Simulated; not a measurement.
# SnO2 (I4_1/amd): a series of runs

The runs below take SnO2 through band structure, with PBE, LDA, PBEsol, RPBE.

All numbers are computed with an electronic-structure code; they aren't measurements. Logs are shortened: lines on timing, memory, paths and dates and some standing lists are left out, and cuts for length are marked.

### Step 1. Starting point

It takes space group I4_1/amd (No. 141, tetragonal). The conventional cell has a = 4.000 Å, b = 4.000 Å, c = 10.247 Å, α = 90.00°, β = 90.00°, γ = 90.00°. Sn (site symmetry -4m2) has 6 O at 2.06 to 2.09 Å as nearest neighbours. O (site symmetry 2mm) has 3 Sn at 2.06 to 2.09 Å as nearest neighbours.

Measurements of this composition are mostly on another form, of space group No. 136.

### Step 2. Band structure, PBE, spin-orbit coupling, no magnetisation

input.yaml reads:

```yaml
crystal:
  lattice:
    - [-2.0000686112, 2.0000686112, 5.1236788559]
    - [2.0000686112, -2.0000686112, 5.1236788559]
    - [2.0000686112, 2.0000686112, -5.1236788559]
  atoms:
    - { symbol: Sn, position: [0.0, 0.0, 0.0] }
    - { symbol: Sn, position: [0.75, 0.25, 0.5] }
    - { symbol: O, position: [0.54652259, 0.04652259, 0.5] }
    - { symbol: O, position: [0.20347741, 0.20347741, 0.0] }
    - { symbol: O, position: [0.95347741, 0.45347741, 0.5] }
    - { symbol: O, position: [0.79652259, 0.79652259, 0.0] }
hamiltonian:
  xc: pbe
  pseudopotentials: { kind: paw_fr }
magnetization:
  noncollinear: true
  spin_orbit: true
kpoints:
  mp_grid: { grid: [7, 7, 7] }
  band_path:
    path:
      - [[0.0, 0.0, 0.0], [-0.5, 0.5, 0.0], [-0.5, 0.5, -0.0761896521], [-0.2880948261, 0.2880948261, -0.2880948261], [0.0, 0.0, 0.0], [0.5, 0.5, -0.5], [0.2880948261, 0.7119051739, -0.7119051739], [0.0, 0.5, -0.5], [-0.25, 0.75, -0.25], [0.0761896521, 0.9238103479, -0.5], [0.5, 0.5, -0.5]]
      - [[-0.5, 0.5, 0.0], [-0.25, 0.75, -0.25]]
    npoints: 14
scf:
  occupations: { method: fermi_dirac, width: 0.05 }
  n_extra_bands: 15
output:
  forces: true
  stress: true
  eigenvalues: true
  fatbands: false
```

Potentials or basis: built-in PAW.

Run with:

```sh
$ dft run input.yaml --threads 2 --pin off --max-ram 5632MiB --backend cpu --events-out ev --progress --plain --runs-dir out
```

The program printed:

```text
Warning: RAYON_NUM_THREADS=2 ignored (pool sized by the plan → 2); use --threads N
basis.fft_grid_basis auto: the FFT boxes are laid along the combinations [[1, 0, 1], [0, 1, 1], [0, 0, 1]] of the cell's own vectors, 4.000, 4.000 and 5.853 Å long. The dense box has 27×27×40 points. Along the cell's own vectors, as sized, it would have 40×40×40, 2.19 times as many. Of the 16 symmetry operations that the crystal satisfies within crystal.symmetry.tolerance (time reversal apart; of a slab, those that keep its plane) the dense box along the cell's own vectors carries 16, and the one as laid loses 14 of those. basis.fft_grid_basis: typed keeps the cell's own vectors: state it where this run's energies or levels are differenced outside the engine with another run's, or held beside a run that keeps those vectors.
scf.n_extra_bands = 15 over 52 filled bands (N_el = 52.0): the run solves 67 bands
Engine: dft, x86_64-unknown-linux-gnu
Pseudopotentials: kind: paw_fr
Pseudopotential: Sn, paw_fr, valence charge 14, recommended cutoff 420 eV (normal), Sn.paw#standard-fr
Pseudopotential: O, paw_fr, valence charge 6, recommended cutoff 420 eV (normal), O.paw#standard-fr
Functional definition: PBE
  parameter kappa = 0.804
  parameter beta = 0.06672455060314922
  exchange = pbe_x(kappa = kappa, mu = beta*pi^2/3)
  correlation = pbe_c(beta = beta)
non-collinear run that drives no moment, with spin-orbit: no starting moment large enough to seed its density (crystal.atoms[].spin), no starting occupations that ask for one, no magnetisation constraint and no magnetic field, so the semilocal B_xc is pinned to zero
Crystal: 6 atoms, lattice volume = 81.984 Å³
Basis set: ecut = 420 eV, 1605 PW (Γ), FFT grids on a1+a3, a2+a3, a3, exchange–correlation on 54×54×80 points (8 copies of the dense FFT grid, shifted against one another)
Bands: 67, of which v1, the nominal top of the filled ones, is band 52 counted from 1 (51 counted from 0)
Symmetry: 16 space group operations + 16 with time reversal
Magnetic group: BNS 141.552 (UNI 1212), of the structure as read, at distance tolerance 4.3e-5 Å
k-points: 40 of 343
Projection manifold: j_resolved (fully-relativistic pseudo-atomic orbitals)
Non-local potential: Sn, projectors of the file, l = 0: 2, l = 1: 4, l = 2: 4, l = 3: 4
Non-local potential: O, projectors of the file, l = 0: 2, l = 1: 4, l = 2: 2
PAW form: soft (Blöchl's): semilocal exchange-correlation on the pseudo side does not see the compensation charge
PAW one-centre angular grid: Sn, 590 points (default); XC on 64 Gauss nodes
PAW one-centre angular grid: O, 110 points (default); XC on 64 Gauss nodes
Initial density: superposition of atomic densities (chi_scale 0.1, normalization cell, long waves kept (reshape's long-wave potential 0.01 eV rms))
Initial wavefunctions: pseudopotential atomic-orbital guess
Functional: x = pbe(κ = 0.804, μ = 0.2195149727645171), c = pbe(β = 0.06672455060314922)
SCF iter   1: F=—  HF=-14322.978042 eV  |F-HF|=—  |Δ(HF+E_count)|=         —  Δρ=8.33e-2  dr2=4.38e0  dr2_m=0.00e0 (ungated)  ethr=3.10e-3  |M|=0.00e0 ∫|m|=0.00e0 μB  |m|>n=0.0e0 m-floor=0.0e0 τ_xc=0.0e0  β_m=0.30  ⟨swp⟩=6.7  Hψ=13759  notcnv=0  defer=77
preconditioner: auto → Resta (q_TF=auto, 2.529 Å⁻¹)  ε∞=3.1  [insulator: Δε(μ)=2.181 eV  Ē_g=20.445 eV  σ=0.050 eV  W_gap=1.00  n_scr=24 (ndim 8)  ℏωp=29.6 eV  f_vac=0.054  D(μ)=0.00/eV (n_scr^D=0)  ε∞_Penn≈3.1]
spin=Noncollinear: Resta preconditioning applied to the charge; magnetization (m_x, m_y, m_z) channels mix plain (no charge-response kernel on spin).
SCF iter   2: F=—  HF=-14322.165016 eV  |F-HF|=—  |Δ(HF+E_count)|=   8.13e-1  Δρ=5.16e-2  dr2=1.47e0  dr2_m=0.00e0 (ungated)  ethr=3.10e-3  |M|=0.00e0 ∫|m|=0.00e0 μB  |m|>n=0.0e0 m-floor=0.0e0 τ_xc=0.0e0  β_m=0.49  ⟨swp⟩=2.3  Hψ=3966  notcnv=0  defer=410
SCF iter   3: F=—  HF=-14321.843554 eV  |F-HF|=—  |Δ(HF+E_count)|=   3.21e-1  Δρ=1.57e-2  dr2=1.39e-1  dr2_m=0.00e0 (ungated)  ethr=2.82e-3  |M|=0.00e0 ∫|m|=0.00e0 μB  |m|>n=0.0e0 m-floor=0.0e0 τ_xc=0.0e0  β_m=0.61  ⟨swp⟩=3.0  Hψ=4540  notcnv=0  defer=410
SCF iter   4: F=—  HF=-14321.831173 eV  |F-HF|=—  |Δ(HF+E_count)|=   1.24e-2  Δρ=2.63e-3  dr2=5.95e-3  dr2_m=0.00e0 (ungated)  ethr=2.68e-4  |M|=0.00e0 ∫|m|=0.00e0 μB  |m|>n=0.0e0 m-floor=0.0e0 τ_xc=0.0e0  β_m=0.73  ⟨swp⟩=3.0  Hψ=4230  notcnv=0  defer=410
SCF iter   5: F=—  HF=-14321.836580 eV  |F-HF|=—  |Δ(HF+E_count)|=   5.41e-3  Δρ=9.51e-4  dr2=8.18e-4  dr2_m=0.00e0 (ungated)  ethr=1.14e-5  |M|=0.00e0 ∫|m|=0.00e0 μB  |m|>n=0.0e0 m-floor=0.0e0 τ_xc=0.0e0  β_m=0.86  ⟨swp⟩=2.3  Hψ=3466  notcnv=0  defer=410
SCF iter   6: F=—  HF=-14321.837778 eV  |F-HF|=—  |Δ(HF+E_count)|=   1.20e-3  Δρ=1.50e-4  dr2=1.60e-5  dr2_m=0.00e0 (ungated)  ethr=1.57e-6  |M|=0.00e0 ∫|m|=0.00e0 μB  |m|>n=0.0e0 m-floor=0.0e0 τ_xc=0.0e0  β_m=0.93  ⟨swp⟩=2.0  Hψ=3560  notcnv=0  defer=410
SCF iter   7: F=—  HF=-14321.837829 eV  |F-HF|=—  |Δ(HF+E_count)|=   5.05e-5  Δρ=2.47e-5  dr2=4.25e-7  dr2_m=0.00e0 (ungated)  ethr=3.08e-8  |M|=0.00e0 ∫|m|=0.00e0 μB  |m|>n=0.0e0 m-floor=0.0e0 τ_xc=0.0e0  β_m=0.97  ⟨swp⟩=2.0  Hψ=4009  notcnv=0  defer=410
SCF iter   8: F=-14321.837830 eV  HF=-14321.837830 eV  |F-HF|=2.49e-8  |Δ(HF+E_count)|=   1.32e-6  Δρ=4.06e-6  dr2=1.15e-8  dr2_m=0.00e0 (ungated)  ethr=1.92e-10  |M|=0.00e0 ∫|m|=0.00e0 μB  |m|>n=0.0e0 m-floor=0.0e0 τ_xc=0.0e0  ⟨swp⟩=12.3  Hψ=15200  notcnv=0
SCF 1 converged in 8 iterations: F = -14321.837830 eV  dr2 = 1.15e-8
NSCF: frozen V_eff on 156 k-points
SCF converged after 8 iterations
Magnetization: |M| = 0.0000 μB,  M = (+0.0000, +0.0000, +0.0000) μB
Absolute magnetization: 0.0000 μB (∫|m|)
  site 0: m = (+0.0000, +0.0000, +0.0000) μB, |m| = 0.0000 μB  (R = 0.85 Å)
  site 1: m = (+0.0000, +0.0000, +0.0000) μB, |m| = 0.0000 μB  (R = 0.85 Å)
  site 2: m = (+0.0000, +0.0000, +0.0000) μB, |m| = 0.0000 μB  (R = 0.85 Å)
  site 3: m = (+0.0000, +0.0000, +0.0000) μB, |m| = 0.0000 μB  (R = 0.85 Å)
  site 4: m = (+0.0000, +0.0000, +0.0000) μB, |m| = 0.0000 μB  (R = 0.85 Å)
  site 5: m = (+0.0000, +0.0000, +0.0000) μB, |m| = 0.0000 μB  (R = 0.85 Å)
Free energy (F): -14321.837830 eV
Harris-Foulkes:  -14321.837830 eV  (|F-HF|=2.49e-8)
Internal energy: -14321.837830 eV  (E = F + TS)
E sigma→0 (E₀):  -14321.837830 eV
Fermi energy:    7.925227 eV
--- Per-component energies (eV) ---
  E_band       = -220.261854
  E_kinetic    = 1082.328935
  E_local      = -3562.935985  (includes V_loc(G=0)·N_el)
  E_nonlocal   = 134.838994
  E_hartree    = 1789.641649
  E_xc         = -1054.519285
  E_vxc        = -562.803184  (∫ρ·V_xc dr)
  E_paw        = -8933.971843  (= ΣΔE_a)
  E_vpaw       = -890.985560  (= ΣTr[D̂ρ^β])
  E_aug_tail   = 0.009872  (compensation charges beyond the density's cutoff)
  E_ewald      = -3777.230168
  E_smearing   = -0.000000  (= −TS)
  E_closure    = -0.000000  (closes the sum)
  Σ components = -14321.837830   (vs F -14321.837830, Δ=0.00e0)
--- Forces (eV/Å), atoms counted from 1 ---
  atom   1  Sn    -0.00000000    -0.00000000     0.00000000
  atom   2  Sn     0.00000000     0.00000000     0.00000000
  atom   3  O      0.00000000    -0.00000000    -0.03757194
  atom   4  O      0.00000000     0.00000000     0.03757194
  atom   5  O      0.00000000     0.00000000     0.03757194
  atom   6  O      0.00000000     0.00000000    -0.03757194
  max |Σ_I F_I| component: 6.94e-18 eV/Å
--- Stress (GPa, compression-positive) ---
        5.981130       0.000000       0.000000
        0.000000       5.981130      -0.000000
        0.000000       0.000000       5.485591
  P = ⅓ Tr σ = 5.8160 GPa (58.160 kbar)
--- Band table (eV; the first three rows and the last of 40) ---
  k-point 0: bands = ["-13.5999", "-13.5999", "-13.5909", "-13.5909", "-13.4911", "-13.4911", "-13.2229", "-13.2229", "-12.4937", "-12.4937", "-12.4485", "-12.4485", "-12.4142", "-12.4142", "-12.2477", "-12.2477", "-12.0965", "-12.0965", "-12.0197", "-12.0197", "-11.3745", "-11.3745", "-8.7029", "-8.7029", "-8.0329", "-8.0329", "-7.7816", "-7.7816", "2.1028", "2.1028", "2.2011", "2.2011", "2.3589", "2.3589", "2.9420", "2.9420", "3.5233", "3.5233", "3.6684", "3.6684", "5.3295", "5.3295", "5.9767", "5.9767", "6.3400", "6.3400", "6.3606", "6.3606", "6.6200", "6.6200", "6.6277", "6.6277", "8.6605", "8.6605", "12.5805", "12.5805", "16.4462", "16.4462", "16.7722", "16.7722", "16.9539", "16.9539", "18.5745", "18.5745", "18.8132", "18.8132", "19.2495"]
  k-point 1: bands = ["-13.5968", "-13.5968", "-13.5020", "-13.5020", "-13.4230", "-13.4230", "-13.2334", "-13.2334", "-12.5515", "-12.5515", "-12.4253", "-12.4253", "-12.3596", "-12.3596", "-12.2622", "-12.2622", "-12.0993", "-12.0993", "-12.0385", "-12.0385", "-11.1249", "-11.1249", "-8.8737", "-8.8737", "-8.0987", "-8.0987", "-8.0893", "-8.0893", "0.6321", "0.6321", "2.4853", "2.4853", "2.7135", "2.7135", "2.8056", "2.8056", "3.8380", "3.8380", "4.5920", "4.5920", "5.5374", "5.5374", "5.7510", "5.7510", "5.8908", "5.8908", "6.3375", "6.3375", "6.4028", "6.4028", "6.7275", "6.7275", "9.8475", "9.8475", "12.7411", "12.7411", "16.6640", "16.6640", "16.7786", "16.7786", "17.0540", "17.0540", "17.5139", "17.5139", "18.4088", "18.4088", "18.6700"]
  k-point 2: bands = ["-13.5324", "-13.5324", "-13.3509", "-13.3509", "-13.2817", "-13.2817", "-13.2541", "-13.2541", "-12.5823", "-12.5823", "-12.3874", "-12.3874", "-12.2896", "-12.2896", "-12.2490", "-12.2490", "-12.1041", "-12.1041", "-12.0579", "-12.0579", "-10.4993", "-10.4993", "-9.2706", "-9.2706", "-8.7990", "-8.7990", "-8.3281", "-8.3281", "-0.4416", "-0.4416", "1.2073", "1.2073", "2.5367", "2.5367", "3.9504", "3.9504", "4.9006", "4.9006", "5.1397", "5.1397", "5.2298", "5.2298", "5.6899", "5.6899", "5.9512", "5.9512", "6.2542", "6.2542", "6.5110", "6.5110", "6.9169", "6.9169", "11.8273", "11.8273", "13.3438", "13.3438", "15.7076", "15.7076", "16.0726", "16.0726", "16.7461", "16.7461", "17.4273", "17.4273", "17.6099", "17.6099", "17.8003"]
  k-point 39: bands = ["-13.7173", "-13.7173", "-13.6785", "-13.6785", "-13.2591", "-13.2591", "-13.2022", "-13.2022", "-12.4947", "-12.4947", "-12.4387", "-12.4387", "-12.3405", "-12.3405", "-12.2535", "-12.2535", "-12.0527", "-12.0527", "-12.0374", "-12.0374", "-10.4551", "-10.4551", "-10.4421", "-10.4421", "-7.7492", "-7.7492", "-7.5165", "-7.5165", "1.7733", "1.7733", "1.9574", "1.9574", "2.5902", "2.5902", "3.6274", "3.6274", "3.9684", "3.9684", "4.2147", "4.2147", "4.3222", "4.3222", "5.4343", "5.4343", "6.0129", "6.0129", "6.1211", "6.1211", "6.6625", "6.6625", "6.6836", "6.6836", "11.3482", "11.3482", "11.5671", "11.5671", "14.7632", "14.7632", "15.0136", "15.0136", "18.4757", "18.4757", "18.7291", "18.7291", "18.9054", "18.9054", "19.0285"]
```

Run time: 28 s. Hardware: 2 threads of AMD EPYC 9R45 (Zen 5), shared host; peak memory 1.1 GiB.

Results:

```yaml
Free_energy: -14321.8378 eV
Pressure: 5.8 GPa
Largest_force: 0.038 eV/Å
Band_gap_on_the_k_mesh: 1.65 eV, indirect (least direct gap 2.03 eV)
Band_gap_along_the_path: 1.65 eV, indirect (least direct gap 2.03 eV)
```

Forces on the atoms (eV/Å):
```
Sn   0.000  0.000  0.000
Sn   0.000  0.000  0.000
O    0.000  0.000 -0.038
O    0.000  0.000  0.038
O    0.000  0.000  0.038
O    0.000  0.000 -0.038
```

Stress tensor (GPa, compression positive):
```
5.98 0.00 0.00
0.00 5.98 0.00
0.00 0.00 5.49
```

Levels at the corners of the path, in eV from the valence-band top:
```csv
point,band 48,band 49,band 50,band 51,band 52,band 53,band 54,band 55,band 56,band 57
Γ,-0.65,-0.39,-0.39,-0.38,-0.38,1.65,1.65,5.57,5.57,9.44
X,-0.80,-0.05,-0.05,-0.05,-0.05,7.35,7.35,7.35,7.35,7.67
Y,-0.57,-0.07,-0.07,-0.07,-0.07,6.81,6.81,6.85,6.85,7.98
S,-0.66,-0.43,-0.43,-0.42,-0.42,4.91,4.91,6.22,6.22,7.66
Γ,-0.65,-0.39,-0.39,-0.38,-0.38,1.65,1.65,5.57,5.57,9.44
Z,-1.01,-0.29,-0.29,-0.29,-0.29,4.27,4.27,4.27,4.27,7.74
S1,-0.66,-0.43,-0.43,-0.42,-0.42,4.91,4.91,6.22,6.22,7.66
N,-0.75,-0.57,-0.57,-0.38,-0.38,4.98,4.98,6.25,6.25,7.95
P,-0.67,-0.01,-0.01,0.00,0.00,7.28,7.28,7.31,7.31,7.87
Y1,-0.57,-0.07,-0.07,-0.07,-0.07,6.81,6.81,6.85,6.85,7.98
Z,-1.01,-0.29,-0.29,-0.29,-0.29,4.27,4.27,4.27,4.27,7.74
X,-0.80,-0.05,-0.05,-0.05,-0.05,7.35,7.35,7.35,7.35,7.67
P,-0.67,-0.01,-0.01,0.00,0.00,7.28,7.28,7.31,7.31,7.87
```

Caveat: the pressure holds a Pulay correction of +0.8 GPa for the finite cutoff. As with any semilocal functional, this PBE gap is likely too small.

### Step 3. Band structure, LDA

Edit input.yaml of step 2 so:

```diff
@@ -13,9 +13,6 @@
 hamiltonian:
-  xc: pbe
-  pseudopotentials: { kind: paw_fr }
-magnetization:
-  noncollinear: true
-  spin_orbit: true
+  xc: lda
+  pseudopotentials: { kind: paw }
 kpoints:
-  mp_grid: { grid: [7, 7, 7] }
+  mp_grid: { grid: [9, 9, 9] }
   band_path:
@@ -33 +30,5 @@
   fatbands: false
+  write_density: true
+  write_potential: true
+  elf: true
+  volumetric_format: npy
```

Potentials or basis: built-in PAW.

Run with:

```sh
$ dft run input.yaml --threads 2 --pin off --max-ram 5632MiB --backend cpu --events-out ev --progress --plain --runs-dir out
```

It took 4.6 s on 2 threads of AMD EPYC 9R45 (Zen 5), shared host; peak memory 0.64 GiB.

Results (log left out):

* Free energy: -13979.7978 eV
* Pressure: -3.9 GPa
* Largest force: 0.192 eV/Å
* Band gap on the k mesh: 1.49 eV, indirect (least direct gap 1.88 eV)
* Band gap along the path: 1.49 eV, indirect (least direct gap 1.88 eV)

Forces on the atoms (eV/Å):
```
Sn   0.000  0.000  0.000
Sn   0.000  0.000  0.000
O    0.000  0.000  0.192
O    0.000  0.000 -0.192
O    0.000  0.000 -0.192
O    0.000  0.000  0.192
```

Stress tensor (GPa, compression positive):
```
-3.48  0.00  0.00
 0.00 -3.48  0.00
 0.00  0.00 -4.73
```

Levels at the corners of the path, in eV from the valence-band top:
| point | band 22 | band 23 | band 24 | band 25 | band 26 | band 27 | band 28 | band 29 | band 30 | band 31 |
| --- | --- | --- | --- | --- | --- | --- | --- | --- | --- | --- |
| Γ | -1.07 | -0.68 | -0.68 | -0.39 | -0.39 | 1.49 | 5.37 | 9.01 | 9.55 | 9.61 |
| X | -0.92 | -0.84 | -0.84 | -0.05 | -0.05 | 7.13 | 7.13 | 7.48 | 7.48 | 8.48 |
| Y | -1.17 | -0.61 | -0.61 | -0.07 | -0.07 | 6.63 | 6.63 | 7.78 | 7.78 | 8.66 |
| S | -0.89 | -0.72 | -0.67 | -0.46 | -0.45 | 4.73 | 5.99 | 7.42 | 8.29 | 10.51 |
| Γ | -1.07 | -0.68 | -0.68 | -0.39 | -0.39 | 1.49 | 5.37 | 9.01 | 9.55 | 9.61 |
| Z | -2.81 | -1.02 | -1.02 | -0.29 | -0.29 | 4.10 | 4.10 | 7.39 | 7.39 | 11.76 |
| S1 | -0.89 | -0.72 | -0.67 | -0.46 | -0.45 | 4.73 | 5.99 | 7.42 | 8.29 | 10.51 |
| N | -1.13 | -0.78 | -0.76 | -0.59 | -0.41 | 4.81 | 6.01 | 7.72 | 8.43 | 9.74 |
| P | -1.23 | -0.72 | -0.72 | 0.00 | 0.00 | 7.07 | 7.07 | 7.82 | 7.82 | 8.13 |
| Y1 | -1.17 | -0.61 | -0.61 | -0.07 | -0.07 | 6.63 | 6.63 | 7.78 | 7.78 | 8.66 |
| Z | -2.81 | -1.02 | -1.02 | -0.29 | -0.29 | 4.10 | 4.10 | 7.39 | 7.39 | 11.76 |
| X | -0.92 | -0.84 | -0.84 | -0.05 | -0.05 | 7.13 | 7.13 | 7.48 | 7.48 | 8.48 |
| P | -1.23 | -0.72 | -0.72 | 0.00 | 0.00 | 7.07 | 7.07 | 7.82 | 7.82 | 8.13 |

Caveat: the pressure holds a Pulay correction of +1.0 GPa for the finite cutoff; spin-orbit coupling is left out, which moves the levels of the heavy elements; the PAW data sets come from PBE, with cores solved anew for the run's functional, which leaves a small shift of forces and pressure. LDA gaps usually lie below the measured ones, often by a third to a half.

### Step 4. Band structure, PBEsol, spin-orbit coupling, no magnetisation

Edit input.yaml of step 3 so:

```diff
@@ -13,6 +13,9 @@
 hamiltonian:
-  xc: lda
-  pseudopotentials: { kind: paw }
+  xc: pbesol
+  pseudopotentials: { kind: paw_fr }
+magnetization:
+  noncollinear: true
+  spin_orbit: true
 kpoints:
-  mp_grid: { grid: [9, 9, 9] }
+  mp_grid: { grid: [7, 7, 7] }
   band_path:
@@ -30,5 +33 @@
   fatbands: false
-  write_density: true
-  write_potential: true
-  elf: true
-  volumetric_format: npy
```

Run with:

```sh
$ dft run input.yaml --threads 2 --pin off --max-ram 5632MiB --backend cpu --events-out ev --progress --plain --runs-dir out
```

It took 30 s on 2 threads of AMD EPYC 9R45 (Zen 5), shared host; peak memory 1 GiB.

The run converged. Its results:

| Item | Value |
| --- | --- |
| Free energy | -14146.7826 eV |
| Pressure | 0.6 GPa |
| Largest force | 0.084 eV/Å |
| Band gap on the k mesh | 1.56 eV, indirect (least direct gap 1.95 eV) |
| Band gap along the path | 1.56 eV, indirect (least direct gap 1.95 eV) |

Forces in eV/Å, atoms in the order of the input:
```
Sn   0.000  0.000  0.000
Sn   0.000  0.000  0.000
O    0.000  0.000  0.084
O    0.000  0.000 -0.084
O    0.000  0.000 -0.084
O    0.000  0.000  0.084
```

Stress tensor (GPa, compression positive):
```
 1.02  0.00  0.00
 0.00  1.02  0.00
 0.00  0.00 -0.13
```

Levels at the corners of the path, in eV from the valence-band top:
```tsv
point	band 48	band 49	band 50	band 51	band 52	band 53	band 54	band 55	band 56	band 57
Γ	-0.66	-0.39	-0.39	-0.39	-0.39	1.56	1.56	5.50	5.50	9.24
X	-0.82	-0.05	-0.05	-0.05	-0.05	7.27	7.27	7.27	7.27	7.53
Y	-0.59	-0.07	-0.07	-0.07	-0.07	6.71	6.71	6.75	6.75	7.85
S	-0.67	-0.44	-0.44	-0.43	-0.43	4.83	4.83	6.14	6.14	7.51
Γ	-0.66	-0.39	-0.39	-0.39	-0.39	1.56	1.56	5.50	5.50	9.24
Z	-1.02	-0.29	-0.29	-0.29	-0.29	4.20	4.20	4.20	4.20	7.56
S1	-0.67	-0.44	-0.44	-0.43	-0.43	4.83	4.83	6.14	6.14	7.51
N	-0.76	-0.58	-0.58	-0.39	-0.39	4.91	4.91	6.15	6.15	7.81
P	-0.69	-0.01	-0.01	0.00	0.00	7.19	7.19	7.22	7.22	7.73
Y1	-0.59	-0.07	-0.07	-0.07	-0.07	6.71	6.71	6.75	6.75	7.85
Z	-1.02	-0.29	-0.29	-0.29	-0.29	4.20	4.20	4.20	4.20	7.56
X	-0.82	-0.05	-0.05	-0.05	-0.05	7.27	7.27	7.27	7.27	7.53
P	-0.69	-0.01	-0.01	0.00	0.00	7.19	7.19	7.22	7.22	7.73
```

Caveat: the pressure holds a Pulay correction of +0.8 GPa for the finite cutoff; the PAW data sets come from PBE, with cores solved anew for the run's functional, which leaves a small shift of forces and pressure.

[end of part 1 of 2]
